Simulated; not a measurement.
# Trial inputs on VFe

The reference input for the program (plane-wave DFT with PAW):

```yaml
crystal:
  lattice:
    - [2.93950639, 0.0, 0.0]
    - [0.0, 2.93950639, 0.0]
    - [0.0, 0.0, 2.93950639]
  atoms:
    - { symbol: V, position: [0.5, 0.5, 0.5], spin: -2.0 }
    - { symbol: Fe, position: [0.0, 0.0, 0.0], spin: 4.0 }
basis:
  ecutwfc: 420
kpoints:
  mp_grid: { grid: [6, 6, 6] }
hamiltonian:
  xc: pbe
scf:
  occupations: { method: gaussian, width: 0.1 }
  lower_state_search: "off"
output:
  forces: true
  stress: true
  eigenvalues: true
  populations: true
magnetization:
  spin_polarized: true
```

Command:

```bash
dft run input.yaml --threads 1 --pin off --max-ram 1331MiB --backend cpu --events-out ev --progress --plain --runs-dir out
```

The run converges in 22 SCF iterations on 20 irreducible k-points: pressure -10.06 GPa, no gap, cell moment 0.81 μB.

These settings were drawn at random to show what each does; none of the numbers is a converged property of the crystal. Each trial's input is given as a difference from the reference's; energies are extrapolated to zero smearing where there is one, and pressure is positive in compression.

**Question.** Trial 1:

```diff
 crystal:
   atoms:
-    - { symbol: V, position: [0.5, 0.5, 0.5], spin: -2.0 }
-    - { symbol: Fe, position: [0.0, 0.0, 0.0], spin: 4.0 }
+    - { symbol: V, position: [0.5, 0.5, 0.5], spin: -0.57 }
+    - { symbol: Fe, position: [0.0, 0.0, 0.0], spin: 1.63 }
 basis:
-  ecutwfc: 420
+  ecutwfc: 240
```

How does this run end?

**Answer.** The run converges in 22 SCF iterations on 20 irreducible k-points: energy 3.08 eV per atom above the reference, pressure 2.10 GPa (unreliable at so low a cutoff), no gap, cell moment 0.83 μB. It warns that the cutoff lies under the recommended one, 420 eV for these potentials.

**Question.** Trial 2:

```diff
 crystal:
   atoms:
-    - { symbol: V, position: [0.5, 0.5, 0.5], spin: -2.0 }
-    - { symbol: Fe, position: [0.0, 0.0, 0.0], spin: 4.0 }
+    - { symbol: V, position: [0.5, 0.5, 0.5], spin: -0.57 }
+    - { symbol: Fe, position: [0.0, 0.0, 0.0], spin: 1.63 }
 scf:
+  n_extra_bands: 0
+  max_iter: 64
 output:
+  dos: { method: smearing }
```

How does this run end?

**Answer.** The program refuses the input:

```text
Error: inconsistent input (scf.n_extra_bands): n_bands = 15 cannot host the net starting moment |Σ_I m_I| = 1.0600 μB: with N_el = 29 the majority spin channel must hold (N_el + |M|)/2 = 15.0300 electrons at no more than one per band — at least 16 bands (15 bands cap the reachable moment at 2·n_bands − N_el = 1.0000 μB) …
```

Next try, with these keys changed back:

```diff
 scf:
-  n_extra_bands: 0
```

The run converges in 25 SCF iterations on 20 irreducible k-points: the reference's energy to 0.01 meV per atom, pressure -10.06 GPa, no gap, cell moment 0.81 μB.

**Question.** Trial 3:

```diff
 crystal:
   atoms:
-    - { symbol: V, position: [0.5, 0.5, 0.5], spin: -2.0 }
-    - { symbol: Fe, position: [0.0, 0.0, 0.0], spin: 4.0 }
+    - { symbol: V, position: [0.5, 0.5, 0.5], spin: -0.57 }
+    - { symbol: Fe, position: [0.0, 0.0, 0.0], spin: 1.63 }
 basis:
-  ecutwfc: 420
+  ecutwfc: "18 Ha"
```

What happens?

**Answer.** The run converges in 25 SCF iterations on 20 irreducible k-points: energy 1.63 meV per atom below the reference, pressure -10.08 GPa, no gap, cell moment 0.81 μB.

**Question.** Trial 4:

```diff
 crystal:
   atoms:
-    - { symbol: V, position: [0.5, 0.5, 0.5], spin: -2.0 }
-    - { symbol: Fe, position: [0.0, 0.0, 0.0], spin: 4.0 }
+    - { symbol: V, position: [0.5, 0.5, 0.5], spin: -0.57 }
+    - { symbol: Fe, position: [0.0, 0.0, 0.0], spin: 1.63 }
 kpoints:
-  mp_grid: { grid: [6, 6, 6] }
+  mp_grid: { grid: [1, 2, 7], shift: [0.5, 0.5, 0] }
```

What does the program give?

**Answer.** The run converges in 18 SCF iterations on 4 irreducible k-points: energy 462 meV per atom above the reference, pressure -8.98 GPa, gap on the sampled k-points 0.36 eV (the reference is a metal, so it comes from the sampling or the changed settings), cell moment 1.00 μB. It warns that the mesh lowers the symmetry.

**Question.** Trial 5:

```diff
 crystal:
   atoms:
-    - { symbol: V, position: [0.5, 0.5, 0.5], spin: -2.0 }
-    - { symbol: Fe, position: [0.0, 0.0, 0.0], spin: 4.0 }
+    - { symbol: V, position: [0.5, 0.5, 0.5], spin: -0.57 }
+    - { symbol: Fe, position: [0.0, 0.0, 0.0], spin: 1.63 }
 basis:
+  ecutrho_ratio: 5
 kpoints:
-  mp_grid: { grid: [6, 6, 6] }
+  mp_grid: { grid: [3, 5, 4] }
 scf:
-  occupations: { method: gaussian, width: 0.1 }
-  lower_state_search: "off"
+  occupations: { method: methfessel_paxton, width: 0.17 }
+  lower_state_search: standard
```

What does the program give?

**Answer.** The run converges in 22 SCF iterations on 18 irreducible k-points: energy 6.50 meV per atom above the reference, pressure -10.58 GPa, no gap, cell moment 0.72 μB. It warns that the state wasn't tested for a lower one; that the mesh lowers the symmetry.

**Question.** Trial 6:

```diff
 crystal:
   atoms:
-    - { symbol: V, position: [0.5, 0.5, 0.5], spin: -2.0 }
-    - { symbol: Fe, position: [0.0, 0.0, 0.0], spin: 4.0 }
+    - { symbol: V, position: [0.5, 0.5, 0.5] }
+    - { symbol: Fe, position: [0.0, 0.0, 0.0] }
 scf:
-  occupations: { method: gaussian, width: 0.1 }
-  lower_state_search: "off"
+  occupations: { method: gaussian, width: 0.41 }
+  mixing: { algorithm: msr1, beta: 0.54, ndim: 6, q_tf: 0.43 }
+  initial_density: { chi_scale: 0, normalization: atom }
+  max_iter: 79
 output:
-  populations: true
-magnetization:
-  spin_polarized: true
```

What does the program give?

**Answer.** The run converges in 12 SCF iterations on 20 irreducible k-points: energy 62.2 meV per atom above the reference, pressure -14.48 GPa, no gap.

**Question.** Trial 7:

```diff
 crystal:
   atoms:
-    - { symbol: V, position: [0.5, 0.5, 0.5], spin: -2.0 }
-    - { symbol: Fe, position: [0.0, 0.0, 0.0], spin: 4.0 }
+    - { symbol: V, position: [0.5, 0.5, 0.5], spin: -0.57 }
+    - { symbol: Fe, position: [0.0, 0.0, 0.0], spin: 1.63 }
 basis:
-  ecutwfc: 420
+  ecutwfc: "12 Ha"
 scf:
-  occupations: { method: gaussian, width: 0.1 }
+  occupations: { method: tetrahedron_uncorrected }
```

How does this run end?

**Answer.** The run converges in 24 SCF iterations on 20 irreducible k-points: energy 121 meV per atom above the reference, pressure -9.11 GPa, no gap, cell moment 0.95 μB. It warns that the printed bands weren't solved further after the SCF; that the cutoff lies under the recommended one, 420 eV for these potentials.

**Question.** Trial 8:

```diff
 crystal:
   atoms:
-    - { symbol: V, position: [0.5, 0.5, 0.5], spin: -2.0 }
-    - { symbol: Fe, position: [0.0, 0.0, 0.0], spin: 4.0 }
+    - { symbol: V, position: [0.5, 0.5, 0.5], spin: -0.57 }
+    - { symbol: Fe, position: [0.0, 0.0, 0.0], spin: 1.63 }
 basis:
-  ecutwfc: 420
+  ecutwfc: "41 Ry"
 kpoints:
-  mp_grid: { grid: [6, 6, 6] }
+  mp_grid: { grid: [4, 2, 3], shift: [0.85, 0.31, 0.34] }
 hamiltonian:
+  pseudopotentials: { kind: nc }
 scf:
-  occupations: { method: gaussian, width: 0.1 }
+  occupations: { method: fermi_dirac, width: "0.01 Ry" }
```

How does this run end?

**Answer.** The run converges in 27 SCF iterations on 24 irreducible k-points: pressure -45.21 GPa (unreliable at so low a cutoff), no gap, cell moment 0.66 μB. It warns that the cutoff lies under the recommended one, 1225 eV for these potentials; that the mesh lowers the symmetry.

Timing: 9 of the runs behind this (PBE single point; inputs of 2 atoms) needed 2.4 to 10 s of wall time each (median 6.3 s), on one thread (processor not recorded). The program was a development build.
